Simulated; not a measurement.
# Bi4Se3 — Bi-209 nuclear quadrupole resonance

Cell: a COD entry, ions relaxed with PBE at fixed cell.

Space group R-3m:H (No. 166); a = 4.2700, c = 40.0000 Å, γ = 120.00°.

```
site  Wyckoff  site symmetry       x       y       z
 Bi1       6c             3m  0.0000  0.0000  0.1446
 Bi3       6c             3m  0.0000  0.0000  0.2873
 Se5       6c             3m  0.0000  0.0000  0.4177
 Se7       3a            -3m  0.0000  0.0000  0.0000
```

One atom of each set is listed; the run and its k-mesh use a cell of 7 atoms with edges of 13.56, 13.56, 13.56 Å.

The numbers come from a DFT calculation (PBE, plane waves and PAW, scalar-relativistic, 420 eV cutoff, Γ-centred 13×13×13 k-points, Fermi–Dirac smearing 0.05 eV).

Bi-209: I = 9/2, Q = -516.0 mb (year-2017 value). Static lattice, zero field.

Sites with a gradient: Bi1 (2 atoms; 3 Bi at 3.03 Å, 3 Se at 3.45 Å); Bi3 (2 atoms; 6 Se at 2.90–3.08 Å).

Question: The simulated spectrum has lines at 2.47, 3.87, 4.94, 7.41, 7.73, 9.88, 11.6, 15.5 MHz. Sort them into the sets that belong together, and say which site each set most likely comes from.

Answer: For I = 9/2 and η = 0 the lines are |C_Q|/24 times 1, 2, 3 and 4; η shifts the lowest up most. Bi1: 3.87, 7.73, 11.6, 15.5 MHz (|C_Q| = 92.8 MHz, η = 0.00). Bi3: 2.47, 4.94, 7.41, 9.88 MHz (|C_Q| = 59.3 MHz, η = 0.00).

The sites follow from the calculation. An axis of threefold or higher order runs through Bi3 and Bi1, so V_zz lies along it and η is zero.

The run finds no gap above 0.1 eV (a metal, or nearly one), so the gradients can move by 10 % or more with the k-mesh. Spin–orbit coupling is left out, which by the program's warning shifts gradients at and beside heavy atoms such as Bi by some per cent, and by up to a factor of two. Newer work puts Q(²⁰⁹Bi) near −420 mb, which would lower these couplings by about a fifth.

Cost: the run behind this (7 atoms in its input) needed 5.5 min (wall time) on one thread of Intel Xeon 6975P-C (Granite Rapids), with a peak memory of 2.5 GiB. Launch command: `dft run input.yaml --threads 1 --pin off --max-ram 3072MiB --backend cpu --events-out ev --progress --plain --runs-dir out`. The host was shared with other jobs. The program was a development build.
